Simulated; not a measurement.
## Debugging a calculation of AlCu$_{3}$

Someone meant to compute AlCu$_{3}$ with PBE, plane waves and PAW and wrote this input.

```yaml
crystal:
  lattice:
    - [4.1725144, 0.0, 0.0]
    - [0.0, 5.10701746, 0.0]
    - [0.0, 0.0, 4.51171531]
  atoms:
    - { symbol: Al, position: [0.0, 0.0, 0.66111] }
    - { symbol: Al, position: [0.5, 0.5, 0.33889] }
    - { symbol: Cu, position: [0.0, 0.5, 0.66267495] }
    - { symbol: Cu, position: [0.5, 0.0, 0.33732505] }
    - { symbol: Cu, position: [0.0, 0.25094031, 0.16006468] }
    - { symbol: Cu, position: [0.0, 0.74905969, 0.16006468] }
    - { symbol: Cu, position: [0.5, 0.24905969, 0.83993532] }
    - { symbol: Cu, position: [0.5, 0.75094031, 0.83993532] }
basis:
  ecutwfc: 420
kpoints:
  mp_grid: { grid: [8, 8, 8] }
hamiltonian:
  xc: pbe
scf:
  occupations: { method: gaussian, width: 0.1 }
  max_iter: 12
  convergence: { dr2_threshold: "1e-19 eV" }
output:
  forces: true
  stress: true
  eigenvalues: true
```

Command:

```bash
dft run input.yaml --threads 2 --pin off --max-ram 5120MiB --backend cpu --events-out ev --progress --plain --runs-dir out
```

From the log (HF is the Harris–Foulkes energy, dr2 the density residual in eV):

```text
Pseudopotential: Al, paw, valence charge 3, recommended cutoff 420 eV (normal)
Pseudopotential: Cu, paw, valence charge 19, recommended cutoff 420 eV (normal)
Crystal: 8 atoms, lattice volume = 96.141 Å³
Basis set: ecut = 420 eV, 1875 PW (Γ), exchange–correlation on 60×72×64 points (8 copies of the dense FFT grid, shifted against one another)
Bands: 72, of which v1, the nominal top of the filled ones, is band 60 counted from 1 (59 counted from 0)
Symmetry: 8 space group operations
Space group: Pmmn (ITA 59), of the structure as read, at distance tolerance 4.6e-5 Å
k-points: 125 of 512
Initial density: superposition of atomic densities, corrected by the library's trained network
SCF iter   1: HF=-40827.527654 eV  Δρ=2.27e-3  dr2=3.27e-3
SCF iter   2: HF=-40827.527659 eV  Δρ=1.00e-3  dr2=6.02e-4
SCF iter   3: HF=-40827.527753 eV  Δρ=6.22e-4  dr2=3.44e-4
SCF iter   4: HF=-40827.527721 eV  Δρ=1.32e-4  dr2=2.61e-5
   ...
SCF iter  10: HF=-40827.527894 eV  Δρ=2.83e-7  dr2=1.01e-10
SCF iter  11: HF=-40827.527894 eV  Δρ=1.05e-7  dr2=9.92e-12
SCF iter  12: HF=-40827.527894 eV  Δρ=4.16e-8  dr2=1.09e-12
Error: did not converge after 12 iterations: dr2 = 1.09e-12 (threshold 1.00e-19), under the density mixer `msr1`, which `scf.mixing.algorithm: auto` chose by the deck's other keys (type `scf.mixing.algorithm: msr1` to keep it); raise `scf.max_iter`, which need not help a stalled SCF …
```

Task: Why did this happen?

Result: The fault is an SCF threshold too tight for the iterations allowed. The residual can't fall so far within the iterations allowed. The cure is the default threshold.

Mended input, as a difference:

```diff
 scf:
-  max_iter: 12
-  convergence: { dr2_threshold: "1e-19 eV" }
```

The mended run converges, with a pressure of 5.79 GPa, a largest force of 0.060 eV/Å, no gap.

The mended run took 44 s on 2 threads of AMD EPYC (Zen 3), on a shared host, peak memory 0.83 GiB.